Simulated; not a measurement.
One structure, 3 elements: Li3P, Li3Sb, Li3Bi

Plane-wave DFT with scalar-relativistic PAW potentials, cutoff 500 eV, Γ-centred meshes chosen by cell and gap, Gaussian smearing with energies taken to zero width. Every cell was relaxed (cell and atoms) in a run of its own, within the symmetry of its start. Functional: r2SCAN.

All members share space group Fm-3m and the same sites; only the element on one set of sites changes (P, Sb, Bi). Members needn't be the stable form of their composition. Energies over the elements, where given, are against the elements' standard states in the same functional (H₂, N₂, O₂ and halogens uncorrected, Hg as a solid). The first member:

Space group Fm-3m (No. 225). a = 5.930 Å, b = 5.930 Å, c = 5.930 Å, α = 90.00°, β = 90.00°, γ = 90.00°
```
atom site symmetry x y z
  Li    4b m-3m  0.5000  0.0000  0.0000
  Li    8c      -43m  0.2500  0.7500  0.7500
   P    4a m-3m  0.0000  0.0000  0.0000
```

Problem. How do size, gap and binding change down the group?

Solution.
| compound | V (Å³/atom) | a (Å) | gap on mesh (eV) | energy over elements (eV/atom) |
| --- | --- | --- | --- | --- |
| Li3P | 13.03 | 5.930 | 1.94 | -0.761 |
| Li3Sb | 17.52 | 6.545 | 1.11 | -0.732 |
| Li3Bi | 18.84 | 6.705 | 0.77 | -0.625 |

Over the series the volume grows at each step down the group; the gap narrows; binding against the elements weakens. Less electronegative, larger anions gain less from charge transfer and lattice energy, in line with the weaker binding.

Spin-orbit coupling is left out, which matters for the bands of heavy elements. For Tl, Pb and Bi spin-orbit coupling shifts energies too.

Run times: 7 timed runs behind this took 5.8 to 51 s of wall time each (median 19 s), on one thread of Arm Neoverse V1 or Arm Neoverse V2 (where recorded). Some hosts were shared, so the times are rough. The program was a development build.
